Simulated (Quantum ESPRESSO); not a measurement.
SrAlSi under changes of volume

One of the cells (24.919 Å³/atom); the others are scaled copies at fixed shape and fractional positions:

```
Sr Si Al
1.0
     4.24978    0.00000    0.00000
    -2.12489    3.68042    0.00000
     0.00000    0.00000    4.77950
Sr Si Al
1 1 1
Direct
  0.00000 0.00000 0.00000
  0.33333 0.66667 0.50000
  0.66667 0.33333 0.50000
```

Measurements of this composition are mostly on another form, of space group No. 191.

```yaml
Program: Quantum ESPRESSO 7.5
Functional: PBE
Potentials_or_basis: SSSP 1.3 efficiency PBE
Cutoff: 748 eV
Density_cutoff: 5987 eV
k_mesh: 7 × 7 × 6
Occupations: fermi-dirac, width 0.05 eV
Spin: no spin polarisation
```

| volume (Å³/atom) | energy over the lowest point (meV/atom) | pressure (GPa) |
| --- | --- | --- |
| 23.424 | ? | ? |
| 23.922 | 9.39 | 2.8 |
| 24.420 | 2.73 | 1.5 |
| 24.919 | 0.00 | 0.3 |
| 25.417 | 0.82 | -0.8 |
| 25.915 | 4.83 | -1.8 |
| 26.414 | 11.70 | -2.6 |

Question: What does the run at 23.424 Å³/atom give?

Answer: Energy over the lowest point 20.42 meV/atom; pressure 4.3 GPa.

Worked out: A Birch-Murnaghan fit of order 3 (a polynomial in V^(-2/3)) to the other rows has its minimum at 25.05 Å³/atom with B0 = V·E''(V) = 56 GPa and B' = 4.4 at fixed shape and positions, which overstates the stiffness. It gives 20.44 meV/atom at 23.424 Å³/atom, against the run's 20.42, and -dE/dV = 4.3 GPa, against 4.3.

Energies are extrapolated to zero smearing.

Time and hardware: 7 timed runs behind this (PBE single point; inputs of 3 atoms) took 41 to 44 s of wall time each (median 43 s), on one thread of Arm Neoverse V2. Launch command: `OMP_NUM_THREADS=1 pw.x -in pw.in > pw.out`. The hosts were shared, so the times are rough.
